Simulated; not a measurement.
ScSi:

```
Sc Si
1.0
     1.99696   -4.95349    0.00000
     1.99696    4.95349    0.00000
     0.00000    0.00000    3.66745
Sc Si
2 2
Direct
  0.86079 0.13921 0.25000
  0.13921 0.86079 0.75000
  0.58056 0.41944 0.25000
  0.41944 0.58056 0.75000
```

The cell is a database's computed one.

Base run:

* Program: an electronic-structure code
* Functional: PBEsol
* Potentials or basis: all-electron LAPW, scalar-relativistic
* Cutoff: 177 eV
* Density cutoff: 707 eV
* Basis error allowed: 0.002 eV/atom
* k mesh: 7 × 7 × 7
* Occupations: fermi-dirac, width 0.05 eV
* Spin: no spin polarisation

Its results: pressure -2.8 GPa; largest force 0.074 eV/Å.

**Question.** The run is repeated on the same cell with these changes: functional from PBEsol to r2SCAN. What comes out?

**Answer.** Pressure -0.3 GPa; largest force 0.036 eV/Å.

Not every run made on this cell is shown here.

Wall times with 4 atoms in the input: PBEsol band structure, 30 s; r2SCAN band structure, 37 s. They ran on 2 threads of Intel Xeon at 2.5 GHz (Skylake/Cascade Lake). This isn't a like-for-like benchmark. The hosts were shared with other jobs. The program was a development build.
